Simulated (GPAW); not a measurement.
A run of GPAW 26.7.0 is set up as follows.

Contents of run.py:

```python
from ase import Atoms
from ase.calculators.mixing import SumCalculator
from ase.filters import FrechetCellFilter
from ase.io import write
from ase.optimize import BFGS
from dftd3.ase import DFTD3
from gpaw import GPAW, PW, setup_paths

setup_paths.insert(0, '.')

atoms = Atoms(['In'],
              cell=[[-1.62547, 1.62547, 2.4737],
                    [1.62547, -1.62547, 2.4737],
                    [1.62547, 1.62547, -2.4737]],
              scaled_positions=[[0.0, 0.0, 0.0]],
              pbc=True)

calc = GPAW(mode=PW(600),
            xc='PBEsol',
            kpts={'size': (10, 10, 10), 'gamma': True},
            occupations={'name': 'fermi-dirac', 'width': 0.05},
            nbands=14,
            convergence={'density': 1e-05, 'forces': 0.0001},
            maxiter=150,
            txt='gpaw.txt')
atoms.calc = SumCalculator([calc, DFTD3(method='pbesol', damping='d3zero')])
opt = BFGS(FrechetCellFilter(atoms), trajectory='relax.traj', logfile='-')
done = opt.run(fmax=0.02, steps=60)
calc.write('gs.gpw')
write('result.traj', atoms)
print('Converged:', done)
print('Cell:', atoms.cell.cellpar().round(4))
print('Volume:', round(atoms.get_volume(), 4))
print(atoms.get_scaled_positions().round(5))
```

Potentials or basis: PAW data sets generated in the run's folder for this functional, pw.

Launch:

```bash
$ gpaw-setup -f PBEsol In
$ OMP_NUM_THREADS=1 python run.py
```

Q: Predict the space group after relaxing (to 0.05 Å).

A: Fm-3m (No. 225).

Q: Estimate the band gap on the k mesh.

A: None (metal or under the smearing width).

Q: Estimate the relaxed cell.

A: a = 3.272 Å, b = 3.272 Å, c = 3.272 Å, α = 120.11°, β = 120.11°, γ = 89.81°.

Q: Estimate the relaxed volume.

A: 24.74 Å³/atom.

Final structure:
```xyz
1
Lattice="-1.6336 1.6336 2.3177 1.6336 -1.6336 2.3177 1.6336 1.6336 -2.3177" Properties=species:S:1:pos:R:3 pbc="T T T"
In    0.0000    0.0000    0.0000
```

Caveat: the real-space grid changes only in steps as the cell moves; pairwise dispersion overbinds metals, which lowers pressure and volume.

The PBEsol+D3 cell relaxation behind this took 81 s on one thread of Arm Neoverse V2. The host was shared with other jobs, which can slow a run.
